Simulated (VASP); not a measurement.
Here is a VASP 6.6.1 calculation.

INCAR

```
  PREC = Accurate
  ENCUT = 520
  EDIFF = 1E-6
  ISMEAR = 0
  SIGMA = 0.02
  LREAL = False
  LASPH = True
  NELM = 80
  ALGO = Normal
  ISIF = 2
  LWAVE = False
  LCHARG = False
  GGA = PE
  LORBIT = 10
```

File KPOINTS:

```
Automatic mesh
0
Gamma
  8 8 5
```

Contents of POSCAR:

```
PtS
1.0
    3.4944617300      0.0000000000      0.0000000000
    0.0000000000      3.4944617300      0.0000000000
    0.0000000000      0.0000000000      6.1162938900
Pt S
2 2
Direct
    0.0000000000      0.5000000000      0.0000000000
    0.5000000000      0.0000000000      0.5000000000
    0.0000000000      0.0000000000      0.2500000000
    0.0000000000      0.0000000000      0.7500000000
```

Potentials or basis: VASP PAW PBE potentials, release 64 (Pt, S).

Run with:

```bash
$ cat potpaw_PBE.64/Pt/POTCAR potpaw_PBE.64/S/POTCAR > POTCAR
$ mpirun -np 1 vasp_std > vasp.out
```

Problem. Predict the band gap on the k mesh.

Solution. 0.40 eV, direct.

Problem. What does it give for the pressure?

Solution. 2.3 GPa.

Stress tensor (GPa, compression positive):
```
2.36 0.00 0.00
0.00 2.36 0.00
0.00 0.00 2.04
```

Caveat: spin-orbit coupling is left out, which moves the levels of the heavy elements; an odd mesh through Γ misses points on the zone boundary, where band edges often lie. A hybrid or GW would open this gap; PBE tends to underestimate it.

The VASP run behind this (4 atoms in its input) took 52 s on one MPI rank of Intel Xeon Platinum 8488C (Sapphire Rapids). The host was shared with other jobs, which can slow a run.
